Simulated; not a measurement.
# SiC (Moissanite 3C) (F-43m): settings compared

The runs below take SiC (Moissanite 3C) through relaxation of cell and atoms, with RPBE, revPBE, BLYP, r2SCAN.

Program: an electronic-structure code. These are calculated values, not measurements. Logs are shortened: lines on timing, memory, paths and dates and some standing lists are left out, and cuts for length are marked.

## (1) Starting point

The structure is cubic, space group F-43m (No. 216). Conventional cell: a = 4.358 Å, b = 4.358 Å, c = 4.358 Å, α = 90.00°, β = 90.00°, γ = 90.00°. Si (site symmetry -43m) has 4 C at 1.89 Å as nearest neighbours. C (site symmetry -43m) has 4 Si at 1.89 Å as nearest neighbours.

## (2) Relaxation of cell and atoms, RPBE

File input.yaml:

```yaml
crystal:
  lattice:
    - [0.0, 2.179, 2.179]
    - [2.179, 0.0, 2.179]
    - [2.179, 2.179, 0.0]
  atoms:
    - { symbol: Si, position: [0.0, 0.0, 0.0] }
    - { symbol: C, position: [0.75, 0.75, 0.75] }
hamiltonian:
  xc: rpbe
  pseudopotentials: { kind: paw }
kpoints:
  mp_grid: { grid: [10, 10, 10] }
scf:
  occupations: { method: fermi_dirac, width: 0.05 }
output:
  forces: true
  stress: true
  eigenvalues: true
  write_density: true
  write_potential: true
  elf: true
  volumetric_format: npy
relax:
  f_tol: 0.01
  max_steps: 40
  cell: { stress_tol: 0.05 }
```

Potentials or basis: built-in PAW.

On the command line:

```
$ dft run input.yaml --threads 2 --pin off --max-ram 5632MiB --backend cpu --events-out ev --progress --plain --runs-dir out
```

What it wrote:

```text
Warning: RAYON_NUM_THREADS=2 ignored (pool sized by the plan → 2); use --threads N
Engine: dft, aarch64-unknown-linux-gnu
Pseudopotentials: kind: paw
Pseudopotential: Si, paw, valence charge 4, recommended cutoff 420 eV (normal), Si.paw
Pseudopotential: C, paw, valence charge 4, recommended cutoff 420 eV (normal), C.paw
Functional definition: RPBE
  parameter kappa = 0.804
  parameter beta = 0.06672455060314922
  exchange = rpbe_x(kappa = kappa, mu = beta*pi^2/3)
  correlation = pbe_c(beta = beta)
Crystal: 2 atoms, lattice volume = 20.692 Å³
Basis set: ecut = 420 eV, 411 PW (Γ), exchange–correlation on 48×48×48 points (8 copies of the dense FFT grid, shifted against one another)
Bands: 8, of which v1, the nominal top of the filled ones, is band 4 counted from 1 (3 counted from 0)
Symmetry: 24 space group operations
Space group: F-43m (ITA 216), of the structure as read, at distance tolerance 2.7e-5 Å
k-points: 47 of 1000 (time reversal used)
Non-local potential: Si, projectors of the file, l = 0: 2, l = 1: 2, l = 2: 2
Non-local potential: C, projectors of the file, l = 0: 2, l = 1: 2, l = 2: 1
PAW form: soft (Blöchl's): semilocal exchange-correlation on the pseudo side does not see the compensation charge
PAW frozen core: Si, regenerated for the run's functional, and the local potential with it (the file was generated under x = pbe(κ = 0.804, μ = 0.2195149727645171), c = pbe(β = 0.06672455060314922))
PAW frozen core: C, regenerated for the run's functional, and the local potential with it (the file was generated under x = pbe(κ = 0.804, μ = 0.2195149727645171), c = pbe(β = 0.06672455060314922))
PAW one-centre angular grid: Si, 110 points (default); XC on 64 Gauss nodes
PAW one-centre angular grid: C, 110 points (default); XC on 64 Gauss nodes
Initial density: superposition of atomic densities (neutral atoms: chi_scale 0, normalization atom), corrected by the library's trained network
Initial wavefunctions: pseudopotential atomic-orbital guess
Functional: x = rpbe, c = pbe(β = 0.06672455060314922)
SCF iter   1: F=—  HF=-891.470254 eV  |F-HF|=—  |Δ(HF+E_count)|=         —  Δρ=3.31e-3  dr2=1.34e-3  ethr=1.77e-3  ⟨swp⟩=5.5  Hψ=3057  notcnv=0
preconditioner: auto → none  [insulator: Δε(μ)=1.347 eV  Ē_g=14.100 eV  σ=0.050 eV  W_gap=1.00  n_scr=0 (ndim 8)  ℏωp=23.1 eV  f_vac=0.000  D(μ)=0.00/eV (n_scr^D=0)  ε∞_Penn≈3.7]
SCF iter   2: F=—  HF=-891.470038 eV  |F-HF|=—  |Δ(HF+E_count)|=   2.16e-4  Δρ=1.17e-3  dr2=1.69e-4  ethr=1.68e-5  ⟨swp⟩=1.9  Hψ=889  notcnv=0
SCF iter   3: F=—  HF=-891.470026 eV  |F-HF|=—  |Δ(HF+E_count)|=   1.20e-5  Δρ=5.32e-4  dr2=2.27e-5  ethr=2.12e-6  ⟨swp⟩=2.0  Hψ=565  notcnv=0
SCF iter   4: F=—  HF=-891.470034 eV  |F-HF|=—  |Δ(HF+E_count)|=   8.26e-6  Δρ=6.68e-5  dr2=4.20e-7  ethr=2.84e-7  ⟨swp⟩=2.8  Hψ=603  notcnv=0
iter 5 did not close the SCF: its close was put off for the readings that it lacked (scf_convergence_deferred on its scf_iter line)
SCF iter   5: F=-891.470035 eV  HF=-891.470035 eV  |F-HF|=2.59e-9  |Δ(HF+E_count)|=   7.32e-7  Δρ=8.95e-6  dr2=1.69e-8  ethr=5.25e-9  ⟨swp⟩=2.0  Hψ=554  notcnv=0
SCF iter   6: F=-891.470035 eV  HF=-891.470035 eV  |F-HF|=3.02e-10  |Δ(HF+E_count)|=   5.06e-9  Δρ=8.54e-7  dr2=6.62e-11  ethr=2.11e-10  ⟨swp⟩=5.0  Hψ=1823  notcnv=0
SCF 1 converged in 6 iterations: F = -891.470035 eV  dr2 = 6.62e-11
relax step   1: F+E_penalty+E_count = -891.47003492 eV  Δ(F+E_penalty+E_count) = +0.000e0 eV  max|allowed force component| = 3.701e-16 eV/Å  Δτ_max = 0.0000 Å  P = +6.537 GPa  Ω = 20.692 Å³  (6 SCF iters, dr2 threshold 1.00e-7 eV, accepted)
Crystal: 2 atoms, lattice volume = 21.016 Å³
Initial density: handed on by an earlier stage of this run
Initial wavefunctions: those handed on with the density
iter 1 solved again at ethr=4.74e-5 eV; its pass at ethr=3.10e-3 eV (dr2=3.79e-3 eV) is discarded
SCF iter   1: F=—  HF=-891.480278 eV  |F-HF|=—  |Δ(HF+E_count)|=         —  Δρ=3.78e-3  dr2=3.73e-3  ethr=4.74e-5  ⟨swp⟩=1.0  Hψ=3185  notcnv=0
preconditioner: auto → none  [insulator: Δε(μ)=1.341 eV  Ē_g=13.948 eV  σ=0.050 eV  W_gap=1.00  n_scr=0 (ndim 8)  ℏωp=22.9 eV  f_vac=0.000  D(μ)=0.00/eV (n_scr^D=0)  ε∞_Penn≈3.7]
SCF iter   2: F=—  HF=-891.479213 eV  |F-HF|=—  |Δ(HF+E_count)|=   1.06e-3  Δρ=9.20e-4  dr2=1.48e-4  ethr=4.66e-5  ⟨swp⟩=2.4  Hψ=693  notcnv=0
SCF iter   3: F=—  HF=-891.479172 eV  |F-HF|=—  |Δ(HF+E_count)|=   4.13e-5  Δρ=2.95e-4  dr2=1.65e-5  ethr=1.85e-6  ⟨swp⟩=2.5  Hψ=543  notcnv=0
SCF iter   4: F=—  HF=-891.479175 eV  |F-HF|=—  |Δ(HF+E_count)|=   2.95e-6  Δρ=3.84e-5  dr2=2.21e-7  ethr=2.06e-7  ⟨swp⟩=2.3  Hψ=580  notcnv=0
SCF iter   5: F=-891.479175 eV  HF=-891.479175 eV  |F-HF|=2.08e-9  |Δ(HF+E_count)|=   3.07e-7  Δρ=2.58e-6  dr2=1.04e-9  ethr=2.50e-9  ⟨swp⟩=9.1  Hψ=2671  notcnv=0
SCF 2 converged in 5 iterations: F = -891.479175 eV  dr2 = 1.04e-9
[... 28 lines left out ...]
SCF iter   4: F=—  HF=-891.482565 eV  |F-HF|=—  |Δ(HF+E_count)|=   2.77e-8  Δρ=1.36e-6  dr2=9.10e-11  ethr=2.14e-10  ⟨swp⟩=2.0  Hψ=561  notcnv=0
SCF iter   5: F=-891.482565 eV  HF=-891.482565 eV  |F-HF|=3.52e-12  |Δ(HF+E_count)|=  2.95e-10  Δρ=1.26e-7  dr2=1.17e-12  ethr=1.00e-12  ⟨swp⟩=5.2  Hψ=1325  notcnv=0
SCF 5 converged in 5 iterations: F = -891.482565 eV  dr2 = 1.17e-12
relax step   5: F+E_penalty+E_count = -891.48256453 eV  Δ(F+E_penalty+E_count) = -1.066e-3 eV  max|allowed force component| = 4.857e-17 eV/Å  Δτ_max = 0.0000 Å  P = +0.088 GPa  Ω = 21.313 Å³  stress off target by 8.82e-2 GPa  SCF on the basis re-selected at this cell (its energy is not comparable with the rows above)  (5 SCF iters)
basis re-selected at this cell: Δ(F+E_penalty+E_count) = -1.066e-3 eV, ΔP = +0.085 GPa vs the last step (what re-selecting the basis moved, of the pressure what is left beyond the Pulay correction that the steps carried, after the strain that the cell walked since its last selection, with what the two solves' SCF thresholds leave and, on support functions, any second-order correction that the steps lacked; it is no measure of the basis error at this ecutwfc). This SCF's stress stands 8.82e-2 GPa from its target on what of the cell is left free (relax.cell.stress_tol is 5.00e-2 GPa) and its largest allowed force component is 4.86e-17 eV/Å (relax.f_tol is 1.00e-2 eV/Å): not within both, so this SCF does not close the relaxation
Crystal: 2 atoms, lattice volume = 21.322 Å³
iter 1 solved again at ethr=3.44e-8 eV; its pass at ethr=3.10e-3 eV (dr2=2.75e-6 eV) is discarded
SCF iter   1: F=—  HF=-891.482558 eV  |F-HF|=—  |Δ(HF+E_count)|=         —  Δρ=1.01e-4  dr2=2.71e-6  ethr=3.44e-8  ⟨swp⟩=1.0  Hψ=3104  notcnv=0
preconditioner: auto → none  [insulator: Δε(μ)=1.398 eV  Ē_g=13.831 eV  σ=0.050 eV  W_gap=1.00  n_scr=0 (ndim 8)  ℏωp=22.7 eV  f_vac=0.000  D(μ)=0.00/eV (n_scr^D=0)  ε∞_Penn≈3.7]
SCF iter   2: F=—  HF=-891.482554 eV  |F-HF|=—  |Δ(HF+E_count)|=   3.85e-6  Δρ=2.58e-5  dr2=1.21e-7  ethr=3.38e-8  ⟨swp⟩=2.4  Hψ=544  notcnv=0
SCF iter   3: F=-891.482554 eV  HF=-891.482554 eV  |F-HF|=9.51e-10  |Δ(HF+E_count)|=   2.99e-8  Δρ=8.11e-6  dr2=1.27e-8  ethr=2.43e-10  ⟨swp⟩=7.1  Hψ=1675  notcnv=0
SCF 6 converged in 3 iterations: F = -891.482554 eV  dr2 = 1.27e-8
relax step   6: F+E_penalty+E_count = -891.48255380 eV  Δ(F+E_penalty+E_count) = +1.073e-5 eV  max|allowed force component| = 7.864e-17 eV/Å  Δτ_max = 0.0000 Å  P = +0.000 GPa  Ω = 21.322 Å³  energy of the carried Pulay correction = -1.323e-5 eV  (3 SCF iters, dr2 threshold 1.95e-8 eV, accepted)
iter 1 solved again at ethr=9.92e-8 eV; its pass at ethr=3.10e-3 eV (dr2=7.93e-6 eV) is discarded
SCF iter   1: F=—  HF=-891.482555 eV  |F-HF|=—  |Δ(HF+E_count)|=         —  Δρ=7.71e-6  dr2=1.19e-8  ethr=9.92e-8  ⟨swp⟩=2.9  Hψ=4123  notcnv=0
preconditioner: auto → none  [insulator: Δε(μ)=1.399 eV  Ē_g=13.831 eV  σ=0.050 eV  W_gap=1.00  n_scr=0 (ndim 8)  ℏωp=22.7 eV  f_vac=0.000  D(μ)=0.00/eV (n_scr^D=0)  ε∞_Penn≈3.7]
SCF iter   2: F=—  HF=-891.482554 eV  |F-HF|=—  |Δ(HF+E_count)|=   1.30e-6  Δρ=4.34e-6  dr2=3.09e-9  ethr=1.49e-10  ⟨swp⟩=2.1  Hψ=552  notcnv=0
SCF iter   3: F=—  HF=-891.482554 eV  |F-HF|=—  |Δ(HF+E_count)|=   1.36e-9  Δρ=2.01e-6  dr2=9.81e-10  ethr=3.86e-11  ⟨swp⟩=2.1  Hψ=542  notcnv=0
SCF iter   4: F=—  HF=-891.482554 eV  |F-HF|=—  |Δ(HF+E_count)|=  2.79e-10  Δρ=4.30e-7  dr2=2.68e-11  ethr=1.23e-11  ⟨swp⟩=2.5  Hψ=551  notcnv=0
SCF iter   5: F=-891.482554 eV  HF=-891.482554 eV  |F-HF|=6.82e-13  |Δ(HF+E_count)|=  3.87e-12  Δρ=1.24e-7  dr2=2.58e-12  ethr=1.00e-12  ⟨swp⟩=5.0  Hψ=1316  notcnv=0
SCF 7 converged in 5 iterations: F = -891.482554 eV  dr2 = 2.58e-12
relax step   7: F+E_penalty+E_count = -891.48255380 eV  Δ(F+E_penalty+E_count) = -1.302e-9 eV  max|allowed force component| = 5.551e-17 eV/Å  Δτ_max = 0.0000 Å  P = +0.000 GPa  Ω = 21.322 Å³  stress off target by 4.43e-4 GPa  SCF on the basis re-selected at this cell (its energy is not comparable with the rows above)  (5 SCF iters)
basis re-selected at this cell: Δ(F+E_penalty+E_count) = -1.302e-9 eV, ΔP = +0.000 GPa vs the last step (what re-selecting the basis moved, of the pressure what is left beyond the Pulay correction that the steps carried, after the strain that the cell walked since its last selection, with what the two solves' SCF thresholds leave and, on support functions, any second-order correction that the steps lacked; it is no measure of the basis error at this ecutwfc). This SCF's stress stands 4.43e-4 GPa from its target on what of the cell is left free (relax.cell.stress_tol is 5.00e-2 GPa) and its largest allowed force component is 5.55e-17 eV/Å (relax.f_tol is 1.00e-2 eV/Å): within both
SCF converged after 5 iterations
Free energy (F): -891.482554 eV
Harris-Foulkes:  -891.482554 eV  (|F-HF|=6.82e-13)
Internal energy: -891.482554 eV  (E = F + TS)
E sigma→0 (E₀):  -891.482554 eV
Entropy (-TS):   -0.000000 eV (-0.000 meV/atom)
Fermi energy:    9.926677 eV
--- Per-component energies (eV) ---
  E_band       = 27.057125
  E_kinetic    = 134.025045
  E_local      = -105.058142  (includes V_loc(G=0)·N_el)
  E_nonlocal   = 50.327476
  E_hartree    = 32.366571
  E_xc         = -105.149988
  E_vxc        = -108.630361  (∫ρ·V_xc dr)
  E_paw        = -616.003019  (= ΣΔE_a)
  E_vpaw       = -8.340046  (= ΣTr[D̂ρ^β])
  E_aug_tail   = 0.000012  (compensation charges beyond the density's cutoff)
  E_ewald      = -281.951711
  E_core_change = -0.038798  (= ΣΔE_core)
  E_smearing   = -0.000000  (= −TS)
  E_closure    = -0.000000  (closes the sum)
  Σ components = -891.482554   (vs F -891.482554, Δ=0.00e0)
--- Forces (eV/Å), atoms counted from 1 ---
  atom   1  Si     0.00000000     0.00000000     0.00000000
  atom   2  C      0.00000000    -0.00000000    -0.00000000
  max |Σ_I F_I| component: 3.70e-17 eV/Å
--- Stress (GPa, compression-positive) ---
        0.000443      -0.000000      -0.000000
       -0.000000       0.000443       0.000000
       -0.000000       0.000000       0.000443
  P = ⅓ Tr σ = 0.0004 GPa (0.004 kbar)
--- Band table (eV; the first three rows and the last of 47) ---
  k-point 0: bands = ["-5.9917", "9.2085", "9.2085", "9.2085", "15.0809", "16.3538", "16.3538", "16.3538"]
  k-point 1: bands = ["-5.8013", "8.1992", "9.0757", "9.0757", "15.3984", "16.5902", "16.5930", "16.5930"]
  k-point 2: bands = ["-5.2388", "6.1044", "8.7709", "8.7709", "15.1730", "16.9564", "16.9564", "17.7572"]
  k-point 46: bands = ["-0.9560", "2.1413", "4.5424", "4.7493", "13.8764", "17.1268", "19.0230", "20.2235"]
--- Relaxed structure (5 steps of the walk, 5 accepted, 2 SCFs on fresh bases) ---
  F+E_penalty+E_count = -891.48255380 eV   max|allowed force component| = 5.551e-17 eV/Å   (the final SCF, on the basis selected at the relaxed cell)
  cell:  # Å, volume = 21.3218 Å³
    - [-2.7515008977636187e-33, 2.200887003939683, 2.200887003939683]
    - [2.200887003939683, 2.9680542091616814e-33, 2.200887003939683]
    - [2.200887003939683, 2.200887003939683, 1.808857071677934e-33]
  atoms:
    - { symbol: Si, position: [7.623288559127999e-34, -3.5722656533111884e-34, -7.32866871143223e-34] }
    - { symbol: C, position: [0.75, 0.75, 0.75] }
```

It took 5.8 s on 2 threads of Arm Neoverse V1, shared host; peak memory 0.28 GiB.

Results:

- Free energy: -891.4826 eV
- Relaxed volume: 10.66 Å³/atom
- Relaxed cell: a = 3.113 Å, b = 3.113 Å, c = 3.113 Å, α = 60.00°, β = 60.00°, γ = 60.00°
- Space group after relaxing (to 0.05 Å): F-43m (No. 216)
- Energy gained by relaxing: 6.3 meV/atom
- Ionic steps: 7
- Pressure after relaxing: 0.0 GPa
- Band gap on the k mesh: 1.40 eV, indirect (least direct gap 4.53 eV)

The path:
```csv
step,energy change (eV),largest force (eV/Å),volume (Å³)
1,0.0000,0.0000,20.69
2,-0.0091,0.0000,21.02
3,-0.0115,0.0000,21.30
4,-0.0115,0.0000,21.31
5,-0.0125,0.0000,21.31
6,-0.0125,0.0000,21.32
7,-0.0125,0.0000,21.32
```

Final structure:
```
CELL_PARAMETERS angstrom
0.00000 2.20089 2.20089
2.20089 0.00000 2.20089
2.20089 2.20089 0.00000
ATOMIC_POSITIONS crystal
Si 0.00000 0.00000 0.00000
C 0.75000 0.75000 0.75000
```

Caveat: the plane-wave basis is chosen anew once the cell has moved, so the energies of steps on either side of that aren't comparable; the PAW data sets come from PBE, with cores solved anew for the run's functional, which leaves a small shift of forces and pressure. Zero-point motion and thermal expansion aren't in these numbers.

(Continued in part 2 of 2.)
